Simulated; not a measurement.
**Al₃Ru₂ at several levels of theory**

Method: DFT PBE, scalar-relativistic, plane waves. The atoms stay where they are, in a cell that isn't relaxed at these levels; pressure is positive in compression.

```xyz
5
Lattice="-1.5389 1.5389 7.1431 1.5389 -1.5389 7.1431 1.5389 1.5389 -7.1431" Properties=species:S:1:pos:R:3 pbc="T T T"
Al    0.0000    0.0000    0.0000
Al    0.0000    0.0000   11.5173
Al    0.0000    0.0000    2.7689
Ru    0.0000    0.0000    8.6556
Ru    0.0000    0.0000    5.6306
```

| Property | Result |
| --- | --- |
| Γ-centred k-mesh | 16×16×16 |
| occupation rule | Gaussian smearing, 0.1 eV |
| spin treatment | unpolarised |

```json
{"set of potentials": "PAW (default set)", "cutoff (eV)": "420", "gap on mesh (eV)": "metal", "P (GPa)": "4.0", "largest force (eV/Å)": "0.082"}
{"set of potentials": "PAW (harder set)", "cutoff (eV)": "900", "gap on mesh (eV)": "metal", "P (GPa)": "3.9", "largest force (eV/Å)": "0.085"}
```

Problem. What do the runs give for norm-conserving potentials?

Solution. They give:

| set of potentials | cutoff (eV) | gap on mesh (eV) | P (GPa) | largest force (eV/Å) |
| --- | --- | --- | --- | --- |
| norm-conserving potentials | 1143 | metal | 3.9 | 0.098 |

Time and hardware: 3 timed runs behind this (PBE single point; inputs of 5 atoms) needed 36 s to 2.3 min of wall time each, on one thread of Arm Neoverse V1 or Intel Xeon at 2.7 GHz. Launch command: `dft run input.yaml --threads 1 --pin off --max-ram 2560MiB --backend cpu --events-out ev --progress --plain --runs-dir out`. The hosts were shared, and the program was a development build.
